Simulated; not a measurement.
**How far is PAW off for ZrB2?**

```
Zr B
1.0
     3.16752    0.00000    0.00000
    -1.58376    2.74316    0.00000
     0.00000    0.00000    3.55239
Zr B
1 2
Direct
  0.00000 0.00000 0.00000
  0.33333 0.66667 0.50000
  0.66667 0.33333 0.50000
```

Atom numbers follow the list: Zr1, B2, B3.

Structure from Materials Project entry mp-1472 (possibly hypothetical), not relaxed further.

Levels of theory: DFT, r2SCAN, PAW with the program's default frozen-core files, scalar-relativistic; DFT, r2SCAN, all-electron LAPW, scalar-relativistic.

For PAW: a Γ-centred 15×15×12 k mesh, Fermi–Dirac smearing of 0.08 eV, cutoff 500 eV, no spin polarisation; the PAW files were made with PBE, and the program remakes their frozen cores for this functional. LAPW targets a basis error of 0.5 meV/atom. The runs share mesh, smearing and spin set-up. Plane-wave (PAW) pressures include the program's estimate of the Pulay term.

Stress and pressure are positive in compression.

Levels count from the Fermi level.

PAW results:

```csv
quantity,PAW
pressure (GPa),-0.09
stress xx (GPa),-0.07
stress zz (GPa),-0.14
highest filled level at Γ (eV),-2.656
lowest empty level at Γ (eV),3.591
highest filled level at H (eV),-2.907
lowest empty level at H (eV),4.243
```

(1) What does all-electron LAPW give for the same quantities?

## Answers

(1) 
```json
{"quantity": "pressure (GPa)", "LAPW": "-0.09"}
{"quantity": "stress xx (GPa)", "LAPW": "-0.08"}
{"quantity": "stress zz (GPa)", "LAPW": "-0.12"}
{"quantity": "highest filled level at Γ (eV)", "LAPW": "-2.657"}
{"quantity": "lowest empty level at Γ (eV)", "LAPW": "3.593"}
{"quantity": "highest filled level at H (eV)", "LAPW": "-2.906"}
{"quantity": "lowest empty level at H (eV)", "LAPW": "4.244"}
```

Time and hardware: of two timed runs behind this (inputs of 3 atoms), the shorter took 32 s of wall time and the longer 51 s, on one thread (processor not recorded). The program was a development build.
